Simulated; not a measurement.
A run of the program:

File input.yaml:

```yaml
crystal:
  lattice:
    - [5.0605222284, 0.0, 0.0]
    - [-2.5302611142, 4.3825408062, 0.0]
    - [0.0, 0.0, 5.54135331]
  atoms:
    - { symbol: Si, position: [0.5, 0.0, 0.0] }
    - { symbol: Si, position: [0.5, 0.5, 0.6666666667] }
    - { symbol: Si, position: [0.0, 0.5, 0.3333333333] }
    - { symbol: O, position: [0.20860537, 0.79139463, 0.1666666667] }
    - { symbol: O, position: [0.20860537, 0.41721074, 0.5] }
    - { symbol: O, position: [0.41721074, 0.20860537, 0.8333333333] }
    - { symbol: O, position: [0.79139463, 0.20860537, 0.1666666667] }
    - { symbol: O, position: [0.79139463, 0.58278926, 0.5] }
    - { symbol: O, position: [0.58278926, 0.79139463, 0.8333333333] }
hamiltonian:
  xc: pbe
  pseudopotentials: { kind: paw }
  dispersion: d4
kpoints:
  mp_grid: { grid: [6, 6, 5] }
scf:
  occupations: { method: fermi_dirac, width: 0.05 }
output:
  forces: true
  stress: true
  eigenvalues: true
relax:
  f_tol: 0.01
  max_steps: 40
  cell: { stress_tol: 0.05 }
```

Potentials or basis: built-in PAW.

Launch:

```sh
$ dft run input.yaml --threads 4 --pin off --max-ram 11264MiB --backend cpu --events-out ev --progress --plain --runs-dir out
```

Hardware: 4 threads of Arm Neoverse V1 (shared host).

Task: How long does it take, and how much memory?

Result: Wall time 19 s on 4 threads of Arm Neoverse V1 (shared host), peak memory 0.44 GiB. Counts: scf iterations 39, plane waves 2461, k points 21, bands 33, ion steps 8.
